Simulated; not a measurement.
Si: Se on a Si site

The calculation used DFT PBE, scalar-relativistic, plane waves, PAW. Run with 420 eV cutoff, 2×2×2 k-mesh, shifted by half a step, Gaussian smearing of 0.01 eV, collinear spin in charge +1 alone.

Host crystal, relaxed:

```
Si
1.0
     0.00000    2.73505    2.73505
     2.73505    0.00000    2.73505
     2.73505    2.73505    0.00000
Si
2
Direct
  0.75000 0.75000 0.75000
  0.50000 0.50000 0.50000
```

Supercell of 32 atoms, rows in host cell vectors: -1 -1 3; 3 -1 -1; -1 3 -1. Atoms relax at the host's cell from a start displaced at random by 0.06 Å near the defect, so other minima may exist. The cell is small, so energies carry finite-size errors of tenths of an eV. The host's Kohn–Sham gap is 0.61 eV. Atoms are taken from and returned to the elements' standard states. Charged cells are corrected for image charges with the computed static dielectric tensor (mean 13.0) and aligned with the host's potential at far atoms (alignment terms reach 0.26 eV; the program doubts the alignment in some charges, where it is up to 0.26 eV). No band-filling term is added, and the Fermi level counts from the host's valence band top.

Defect: Se on a Si site at (0.750, 0.750, 0.750) of the host cell.

(1) What is the formation energy of the neutral defect?

(2) Does the neutral defect carry a moment, and how do its surroundings relax?

(3) Charges +2, +1, 0 were computed. Which is stable where in the gap?

Results:

(1) 1.01 eV.

(2) The neutral run had no spin polarisation, so a moment wasn't tested. The nearest neighbours before are 4 Si at 2.37 Å; after relaxation the atoms near the site are 4 Si at 2.55 Å; the largest move is 0.18 Å.

(3) Among the charges computed the stable one is +1 at the valence band top, changing to 0 at 0.24 eV. Without the alignment that the program doubts, the level (+2/+1) would lie at 0.03 eV, inside the gap, so these runs don't decide whether the defect changes charge there. Levels between neighbouring charges: (+2/+1) -0.04 eV, (+1/0) 0.24 eV.

Cost: 4 runs of about 18 core-minutes in all, on Intel Xeon Processor @ 2.10GHz (Emerald Rapids) (shared hosts).